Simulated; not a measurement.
# RbMnF3 (Pm-3m): reference runs

Reference runs on RbMnF3: the cell as given and a disturbed copy.

Everything below comes from runs of the program. Logs are shortened: lines on timing, memory, paths and dates and some standing lists are left out, and cuts for length are marked.

**1. The structure**

It takes space group Pm-3m (No. 221, cubic). Conventional cell: a = 4.232 Å, b = 4.232 Å, c = 4.232 Å, α = 90.00°, β = 90.00°, γ = 90.00°. Rb (site symmetry m-3m) has 12 F at 2.99 Å as nearest neighbours. Mn (site symmetry m-3m) has 6 F at 2.12 Å as nearest neighbours. Around F (site symmetry 4/mmm) lie 2 Mn at 2.12 Å.

The cell is a database's computed one.

**2. Single point, PBE, collinear spin, ferromagnetic start**

input.yaml reads:

```yaml
crystal:
  lattice:
    - [4.23247214, 0.0, 0.0]
    - [0.0, 4.23247214, 0.0]
    - [0.0, 0.0, 4.23247214]
  atoms:
    - { symbol: Rb, position: [0.0, 0.0, 0.0] }
    - { symbol: Mn, position: [0.5, 0.5, 0.5], spin: 4.0 }
    - { symbol: F, position: [0.0, 0.5, 0.5] }
    - { symbol: F, position: [0.5, 0.5, 0.0] }
    - { symbol: F, position: [0.5, 0.0, 0.5] }
hamiltonian:
  xc: pbe
  pseudopotentials: { kind: paw }
magnetization:
  spin_polarized: true
kpoints:
  mp_grid: { grid: [6, 6, 6] }
scf:
  occupations: { method: fermi_dirac, width: 0.05 }
output:
  forces: true
  stress: true
  eigenvalues: true
```

Potentials or basis: built-in PAW.

Launch:

```
dft run input.yaml --threads 2 --pin off --max-ram 5120MiB --backend cpu --events-out ev --progress --plain --runs-dir out
```

The program printed:

```text
Warning: RAYON_NUM_THREADS=2 ignored (pool sized by the plan → 2); use --threads N
Engine: dft, x86_64-unknown-linux-gnu
Pseudopotentials: kind: paw
Pseudopotential: Rb, paw, valence charge 9, recommended cutoff 420 eV (normal), Rb.paw
Pseudopotential: Mn, paw, valence charge 15, recommended cutoff 420 eV (normal), Mn.paw
Pseudopotential: F, paw, valence charge 7, recommended cutoff 420 eV (normal), F.paw
Functional definition: PBE
  parameter kappa = 0.804
  parameter beta = 0.06672455060314922
  exchange = pbe_x(kappa = kappa, mu = beta*pi^2/3)
  correlation = pbe_c(beta = beta)
Crystal: 5 atoms, lattice volume = 75.820 Å³
Basis set: ecut = 420 eV, 1503 PW (Γ), exchange–correlation on 60×60×60 points (8 copies of the dense FFT grid, shifted against one another)
Bands: 30, of which v1, the nominal top of the filled ones, is band 23 counted from 1 (22 counted from 0)
Symmetry: 48 space group operations
Space group: Pm-3m (ITA 221), of the structure as read, at distance tolerance 4.2e-5 Å
Magnetic group: BNS 221.92 (UNI 1594), of the structure as read, at distance tolerance 4.2e-5 Å
k-points: 20 of 216
Non-local potential: Rb, projectors of the file, l = 0: 3, l = 1: 2, l = 2: 2
Non-local potential: Mn, projectors of the file, l = 0: 3, l = 1: 2, l = 2: 3, l = 3: 1
Non-local potential: F, projectors of the file, l = 0: 2, l = 1: 2, l = 2: 1
PAW form: soft (Blöchl's): semilocal exchange-correlation on the pseudo side does not see the compensation charge
PAW one-centre angular grid: Rb, 110 points (default); XC on 64 Gauss nodes
PAW one-centre angular grid: Mn, 590 points (default); XC on 64 Gauss nodes
PAW one-centre angular grid: F, 110 points (default); XC on 64 Gauss nodes
Initial density: superposition of atomic densities (chi_scale 0.1, normalization cell, long waves kept (reshape's long-wave potential 0.00 eV rms))
Starting moments: Σ|m| = 4 μB on 1 of 5 sites
Initial wavefunctions: pseudopotential atomic-orbital guess
Functional: x = pbe(κ = 0.804, μ = 0.2195149727645171), c = pbe(β = 0.06672455060314922)
SCF iter   1: F=—  HF=-9603.064018 eV  |F-HF|=—  |Δ(HF+E_count)|=         —  Δρ=1.53e-1 (↑1.43e-1 ↓1.53e-1)  dr2=5.87e1  dr2_m=1.51e-1  M=3.875 μB ∫|m|=3.881 μB  β_m=0.30  ethr=3.10e-3  ⟨swp⟩=6.4  Hψ=5228  notcnv=0
Mixer restart at iter 1: flushing history
preconditioner: auto → Kerker (q_TF=auto, 2.501 Å⁻¹)  [metal: Δε(μ)=0.012 eV  Ē_g=12.244 eV  σ=0.050 eV  W_gap=0.06  n_scr=18 (ndim 8)  ℏωp=25.2 eV  f_vac=0.004  D(μ)=3.28/eV (n_scr^D=26)]
spin=Collinear: Kerker preconditioning applied to the charge; magnetization (m = ρ↑ − ρ↓) channel mixes plain (no charge-response kernel on spin).
SCF iter   2: F=—  HF=-9597.182346 eV  |F-HF|=—  |Δ(HF+E_count)|=    5.88e0  Δρ=7.21e-2 (↑7.21e-2 ↓3.48e-2)  dr2=4.46e0  dr2_m=1.46e0  M=5.000 μB ∫|m|=5.000 μB  β_m=0.34  ethr=3.10e-3  ⟨swp⟩=3.6  Hψ=3069  notcnv=0  defer=47
preconditioner: auto → Resta (q_TF=auto, 2.501 Å⁻¹)  ε∞=4.5  [insulator: Δε(μ)=0.752 eV  Ē_g=13.555 eV  σ=0.050 eV  W_gap=1.00  n_scr=18 (ndim 8)  ℏωp=25.2 eV  f_vac=0.005  D(μ)=0.00/eV (n_scr^D=0)  ε∞_Penn≈4.5]
spin=Collinear: Resta preconditioning applied to the charge; magnetization (m = ρ↑ − ρ↓) channel mixes plain (no charge-response kernel on spin).
SCF iter   3: F=—  HF=-9596.141453 eV  |F-HF|=—  |Δ(HF+E_count)|=    1.04e0  Δρ=3.91e-2 (↑3.91e-2 ↓2.29e-2)  dr2=1.30e0  dr2_m=5.07e-1  M=5.000 μB ∫|m|=5.001 μB  β_m=0.55  ethr=3.10e-3  ⟨swp⟩=3.0  Hψ=2131  notcnv=0  defer=52
SCF iter   4: F=—  HF=-9595.630065 eV  |F-HF|=—  |Δ(HF+E_count)|=   5.11e-1  Δρ=8.62e-3 (↑6.36e-3 ↓8.62e-3)  dr2=8.79e-2  dr2_m=6.18e-3  M=5.000 μB ∫|m|=5.006 μB  β_m=0.69  ethr=2.89e-3  ⟨swp⟩=3.0  Hψ=2567  notcnv=0  defer=53
SCF iter   5: F=—  HF=-9595.659666 eV  |F-HF|=—  |Δ(HF+E_count)|=   2.96e-2  Δρ=4.38e-3 (↑2.46e-3 ↓4.38e-3)  dr2=2.26e-2  dr2_m=1.93e-3  M=5.000 μB ∫|m|=5.007 μB  β_m=0.80  ethr=1.95e-4  ⟨swp⟩=2.5  Hψ=2366  notcnv=0  defer=61
SCF iter   6: F=—  HF=-9595.663237 eV  |F-HF|=—  |Δ(HF+E_count)|=   3.57e-3  Δρ=1.81e-3 (↑1.01e-3 ↓1.81e-3)  dr2=4.71e-3  dr2_m=2.06e-4  M=5.000 μB ∫|m|=5.006 μB  β_m=0.74  ethr=5.02e-5  ⟨swp⟩=2.6  Hψ=2124  notcnv=0  defer=61
SCF iter   7: F=—  HF=-9595.662166 eV  |F-HF|=—  |Δ(HF+E_count)|=   1.07e-3  Δρ=9.65e-4 (↑7.55e-4 ↓9.65e-4)  dr2=6.47e-4  dr2_m=4.17e-4  M=5.000 μB ∫|m|=5.006 μB  β_m=0.87  ethr=1.05e-5  ⟨swp⟩=2.0  Hψ=2268  notcnv=0  defer=61
SCF iter   8: F=—  HF=-9595.662138 eV  |F-HF|=—  |Δ(HF+E_count)|=   2.87e-5  Δρ=2.28e-4 (↑1.37e-4 ↓2.28e-4)  dr2=4.34e-5  dr2_m=1.64e-5  M=5.000 μB ∫|m|=5.006 μB  β_m=0.94  ethr=1.44e-6  ⟨swp⟩=2.1  Hψ=1715  notcnv=0  defer=61
SCF iter   9: F=—  HF=-9595.661913 eV  |F-HF|=—  |Δ(HF+E_count)|=   2.25e-4  Δρ=1.01e-4 (↑6.18e-5 ↓1.01e-4)  dr2=7.69e-6  dr2_m=3.15e-6  M=5.000 μB ∫|m|=5.006 μB  β_m=0.97  ethr=9.64e-8  ⟨swp⟩=2.0  Hψ=1800  notcnv=0  defer=61
SCF iter  10: F=—  HF=-9595.661911 eV  |F-HF|=—  |Δ(HF+E_count)|=   1.44e-6  Δρ=1.36e-5 (↑1.36e-5 ↓8.81e-6)  dr2=1.89e-7  dr2_m=1.38e-8  M=5.000 μB ∫|m|=5.006 μB  β_m=0.98  ethr=1.71e-8  ⟨swp⟩=2.2  Hψ=1767  notcnv=0  defer=61
SCF iter  11: F=-9595.661912 eV  HF=-9595.661912 eV  |F-HF|=1.40e-8  |Δ(HF+E_count)|=   1.06e-7  Δρ=4.54e-6 (↑4.16e-6 ↓4.54e-6)  dr2=3.07e-8  dr2_m=6.69e-10  M=5.000 μB ∫|m|=5.006 μB  ethr=2.22e-10  ⟨swp⟩=9.2  Hψ=5662  notcnv=0
SCF 1 converged in 11 iterations: F = -9595.661912 eV  dr2 = 3.07e-8
SCF converged after 11 iterations
Magnetization: 5.0000 μB (25.0000 up, 20.0000 down)
Absolute magnetization: 5.0062 μB (∫|ρ↑−ρ↓|, with the PAW one-centre terms)
Spin contamination: 0.0036 ħ² per cell (⟨S²⟩ above its minimum at these occupations)
Per-site moments (μB) at R_I (Å): [(0.0009823113960729611, 1.2345340224430699), (4.183626831138455, 0.872947378875), (0.07637989897938231, 0.872947378875), (0.07637989897938255, 0.872947378875), (0.07637989897938366, 0.872947378875)]
Free energy (F): -9595.661912 eV
Harris-Foulkes:  -9595.661912 eV  (|F-HF|=1.40e-8)
Internal energy: -9595.661912 eV  (E = F + TS)
E sigma→0 (E₀):  -9595.661912 eV
Entropy (-TS):   -0.000000 eV (-0.000 meV/atom)
Fermi energy:    8.591306 eV
--- Per-component energies (eV) ---
  E_band       = -470.880629
  E_kinetic    = 1112.967890
  E_local      = -4950.095966  (includes V_loc(G=0)·N_el)
  E_nonlocal   = 650.684625
  E_hartree    = 1925.237700
  E_xc         = -481.768414
  E_vxc        = -586.555263  (∫ρ·V_xc dr)
  E_paw        = -4529.253741  (= ΣΔE_a)
  E_vpaw       = -548.362749  (= ΣTr[D̂ρ^β])
  E_aug_tail   = 0.006131  (compensation charges beyond the density's cutoff)
  E_ewald      = -3323.440135
  E_smearing   = -0.000000  (= −TS)
  E_closure    = -0.000000  (closes the sum)
  Σ components = -9595.661912   (vs F -9595.661912, Δ=0.00e0)
--- Forces (eV/Å), atoms counted from 1 ---
  atom   1  Rb    -0.00000000     0.00000000     0.00000000
  atom   2  Mn     0.00000000    -0.00000000     0.00000000
  atom   3  F      0.00000000     0.00000000     0.00000000
  atom   4  F      0.00000000    -0.00000000     0.00000000
  atom   5  F     -0.00000000    -0.00000000     0.00000000
  max |Σ_I F_I| component: 7.42e-29 eV/Å
--- Stress (GPa, compression-positive) ---
        3.293654       0.000000       0.000000
       -0.000000       3.293654       0.000000
        0.000000       0.000000       3.293654
  P = ⅓ Tr σ = 3.2937 GPa (32.937 kbar)
--- Band table (eV; the first three rows and the last of 40) ---
  k-point 0 ↑: bands = ["-73.6724", "-42.4511", "-42.4511", "-42.4511", "-19.0925", "-16.5375", "-16.2048", "-16.2048", "-3.1969", "-3.1969", "-3.1969", "1.1966", "1.1966", "1.1966", "2.6221", "2.6221", "2.6221", "2.8786", "2.8786", "2.8786", "5.1310", "5.1310", "5.1310", "5.7418", "5.7418", "9.3514", "12.9161", "12.9161", "15.7194", "15.8007"]
  k-point 1 ↑: bands = ["-73.6724", "-42.4516", "-42.4511", "-42.4511", "-19.0796", "-16.5247", "-16.2147", "-16.2036", "-3.2014", "-3.1740", "-3.1740", "0.9818", "1.2003", "1.2003", "2.5229", "2.5229", "2.5767", "2.5912", "2.8071", "2.8071", "5.1353", "5.2859", "5.2859", "5.7433", "6.0715", "9.8333", "13.1320", "13.2119", "15.6563", "15.6908"]
  k-point 2 ↑: bands = ["-73.6724", "-42.4527", "-42.4510", "-42.4510", "-19.0534", "-16.5029", "-16.2309", "-16.2014", "-3.2096", "-3.1269", "-3.1269", "0.5711", "1.2053", "1.2053", "2.1821", "2.3226", "2.3226", "2.4864", "2.7000", "2.7000", "5.1439", "5.5629", "5.5629", "5.7461", "6.5418", "11.0523", "13.4111", "13.5967", "15.5107", "15.5107"]
  k-point 19 ↓: bands = ["-68.6126", "-37.4982", "-37.4982", "-37.4982", "-18.9924", "-16.1109", "-16.1109", "-16.1109", "-3.4791", "-3.4791", "-3.4791", "0.0732", "1.5252", "1.5252", "2.0632", "2.0632", "2.0632", "3.2257", "3.2257", "3.2257", "10.2492", "10.2492", "10.2492", "11.7374", "11.7374", "13.1393", "13.1393", "13.1393", "16.8904", "17.0332"]
```

It took 2.9 s on 2 threads of AMD EPYC 7B13 (Zen 3), shared host; peak memory 0.45 GiB.

What came out:

| Property | Result |
| --- | --- |
| Free energy | -9595.6619 eV |
| Pressure | 3.3 GPa |
| Band gap on the k mesh | 1.58 eV, indirect (least direct gap 2.12 eV) |
| Net moment | 5.00 μB per cell |
| Absolute moment | 5.01 μB per cell |
| Site moments | Rb +0.00; Mn +4.18; F +0.08 μB |

Levels at points of the mesh, in eV from the valence-band top:
Spin up:
```csv
k point,band 23,band 24,band 25,band 26,band 27,band 28
"(0.00, 0.00, 0.00)",-2.64,-2.03,-2.03,1.58,5.14,5.14
"(0.00, 0.00, -0.50)",-2.08,-2.03,-1.05,4.63,4.76,6.08
"(0.00, -0.50, -0.50)",-1.81,-1.64,0.00,5.14,6.57,7.20
"(-0.50, -0.50, -0.50)",-1.79,0.00,0.00,5.03,5.03,5.03
```
Spin down:
| k point | band 17 | band 18 | band 19 | band 20 | band 21 | band 22 | band 23 | band 24 |
| --- | --- | --- | --- | --- | --- | --- | --- | --- |
| (0.00, 0.00, 0.00) | -5.04 | -4.77 | -4.77 | -4.77 | 1.63 | 1.63 | 1.63 | 2.26 |
| (0.00, 0.00, -0.50) | -5.23 | -5.22 | -4.99 | -4.99 | 1.70 | 2.14 | 2.14 | 2.43 |
| (0.00, -0.50, -0.50) | -5.46 | -5.09 | -5.09 | -4.56 | 2.12 | 2.12 | 2.45 | 2.60 |
| (-0.50, -0.50, -0.50) | -5.71 | -4.55 | -4.55 | -4.55 | 2.47 | 2.47 | 2.47 | 3.96 |

Caveat: the pressure holds a Pulay correction of +0.5 GPa for the finite cutoff; a cell with one magnetic atom can't hold antiferromagnetic order, which such compounds often take.

**3. Single point, PBE, collinear spin, ferromagnetic start (atoms moved at random, drawn with an rms of 0.05 Å)**

input.yaml reads:

```yaml
crystal:
  lattice:
    - [4.23247214, 0.0, 0.0]
    - [0.0, 4.23247214, 0.0]
    - [0.0, 0.0, 4.23247214]
  atoms:
    - { symbol: Rb, position: [0.005699, 0.001889, -0.002933] }
    - { symbol: Mn, position: [0.498792, 0.508647, 0.493816], spin: 4.0 }
    - { symbol: F, position: [-0.003077, 0.506475, 0.502303] }
    - { symbol: F, position: [0.4944, 0.509744, -0.000605] }
    - { symbol: F, position: [0.498145, 0.004248, 0.503498] }
hamiltonian:
  xc: pbe
  pseudopotentials: { kind: paw }
magnetization:
  spin_polarized: true
kpoints:
  mp_grid: { grid: [6, 6, 6] }
scf:
  occupations: { method: fermi_dirac, width: 0.05 }
output:
  forces: true
  stress: true
  eigenvalues: true
```

Potentials or basis: built-in PAW.

Launch:

```
dft run input.yaml --threads 2 --pin off --max-ram 5120MiB --backend cpu --events-out ev --progress --plain --runs-dir out
```

The program printed:

```text
Warning: RAYON_NUM_THREADS=2 ignored (pool sized by the plan → 2); use --threads N
Engine: dft, x86_64-unknown-linux-gnu
Pseudopotentials: kind: paw
Pseudopotential: Rb, paw, valence charge 9, recommended cutoff 420 eV (normal), Rb.paw
Pseudopotential: Mn, paw, valence charge 15, recommended cutoff 420 eV (normal), Mn.paw
Pseudopotential: F, paw, valence charge 7, recommended cutoff 420 eV (normal), F.paw
Functional definition: PBE
  parameter kappa = 0.804
[... 70 lines left out ...]
  atom   4  F      0.03238009    -0.04149857    -0.07640507
  atom   5  F      0.01110559     0.12955035    -0.03845978
  max |Σ_I F_I| component: 5.51e-5 eV/Å
--- Stress (GPa, compression-positive) ---
        3.316635      -0.023055      -0.000246
       -0.023055       3.340409       0.007302
       -0.000246       0.007302       3.357700
  P = ⅓ Tr σ = 3.3382 GPa (33.382 kbar)
--- Band table (eV; the first three rows and the last of 224) ---
  k-point 0 ↑: bands = ["-73.6728", "-42.4518", "-42.4516", "-42.4513", "-19.0911", "-16.5382", "-16.2075", "-16.2041", "-3.1963", "-3.1958", "-3.1951", "1.1940", "1.1959", "1.1972", "2.6172", "2.6185", "2.6199", "2.8728", "2.8744", "2.8752", "5.1321", "5.1368", "5.1373", "5.7445", "5.7480", "9.3498", "12.9184", "12.9207", "15.7121", "15.7992"]
  k-point 1 ↑: bands = ["-73.6728", "-42.4521", "-42.4516", "-42.4514", "-19.0782", "-16.5251", "-16.2177", "-16.2030", "-3.2003", "-3.1733", "-3.1722", "0.9791", "1.1993", "1.2006", "2.5130", "2.5173", "2.5779", "2.5899", "2.8052", "2.8061", "5.1363", "5.2897", "5.2910", "5.7460", "6.0762", "9.8316", "13.1361", "13.2131", "15.6372", "15.6900"]
  k-point 2 ↑: bands = ["-73.6728", "-42.4531", "-42.4515", "-42.4514", "-19.0519", "-16.5027", "-16.2346", "-16.2008", "-3.2085", "-3.1264", "-3.1254", "0.5681", "1.2041", "1.2057", "2.1788", "2.3130", "2.3193", "2.4906", "2.6995", "2.7009", "5.1449", "5.5649", "5.5660", "5.7488", "6.5445", "11.0501", "13.4094", "13.6003", "15.5075", "15.5113"]
  k-point 111 ↓: bands = ["-68.6135", "-37.4995", "-37.4993", "-37.4990", "-18.9906", "-16.1152", "-16.1114", "-16.1097", "-3.4783", "-3.4777", "-3.4776", "0.0732", "1.5245", "1.5278", "2.0623", "2.0642", "2.0646", "3.2228", "3.2243", "3.2261", "10.2463", "10.2468", "10.2478", "11.7287", "11.7317", "13.1395", "13.1412", "13.1472", "16.8718", "17.0274"]
```

Run time: 28 s. Hardware: 2 threads of AMD EPYC 7B13 (Zen 3), shared host; peak memory 0.67 GiB.

Results:

```yaml
Free_energy: -9595.6562 eV
Pressure: 3.3 GPa
Largest_force: 0.183 eV/Å
Band_gap_on_the_k_mesh: 1.58 eV, indirect (least direct gap 2.12 eV)
Net_moment: 5.00 μB per cell
Absolute_moment: 5.01 μB per cell
Site_moments: Rb +0.00; Mn +4.16; F +0.08 μB
```

Forces in eV/Å, atoms in the order of the input:
```
Rb  -0.071  0.054  0.008
Mn  -0.010 -0.119  0.139
F    0.038 -0.023 -0.032
F    0.032 -0.041 -0.076
F    0.011  0.130 -0.038
```

Levels at points of the mesh, in eV from the valence-band top:
Spin up:
```
              k point  band 22  band 23  band 24  band 25  band 26  band 27  band 28  band 29
   (0.00, 0.00, 0.00)    -2.63    -2.63    -2.03    -2.02     1.58     5.15     5.15     7.94
  (0.00, 0.00, -0.50)    -2.08    -2.08    -2.02    -1.05     4.62     4.77     6.08     7.66
  (0.00, -0.50, 0.00)    -2.08    -2.08    -2.02    -1.05     4.62     4.77     6.08     7.65
 (0.00, -0.50, -0.50)    -2.08    -1.80    -1.64     0.00     5.14     6.57     7.20     7.21
  (-0.50, 0.00, 0.00)    -2.08    -2.08    -2.02    -1.05     4.63     4.77     6.08     7.66
 (-0.50, 0.00, -0.50)    -2.07    -1.80    -1.64     0.00     5.14     6.58     7.20     7.20
 (-0.50, -0.50, 0.00)    -2.08    -1.80    -1.64     0.00     5.14     6.58     7.19     7.19
(-0.50, -0.50, -0.50)    -1.78    -1.78     0.00     0.00     5.03     5.03     5.04     7.92
```
Spin down:
```csv
k point,band 18,band 19,band 20,band 21,band 22,band 23
"(0.00, 0.00, 0.00)",-4.77,-4.77,-4.77,1.64,1.64,1.64
"(0.00, 0.00, -0.50)",-5.19,-4.99,-4.99,1.71,2.14,2.14
"(0.00, -0.50, 0.00)",-5.21,-4.99,-4.99,1.71,2.14,2.14
"(0.00, -0.50, -0.50)",-5.08,-5.08,-4.56,2.12,2.12,2.46
"(-0.50, 0.00, 0.00)",-5.21,-4.99,-4.99,1.71,2.14,2.14
"(-0.50, 0.00, -0.50)",-5.09,-5.08,-4.56,2.12,2.12,2.46
"(-0.50, -0.50, 0.00)",-5.09,-5.09,-4.56,2.12,2.12,2.46
"(-0.50, -0.50, -0.50)",-4.55,-4.55,-4.54,2.48,2.48,2.48
```

Caveat: the pressure holds a Pulay correction of +0.5 GPa for the finite cutoff; a cell with one magnetic atom can't hold antiferromagnetic order, which such compounds often take.
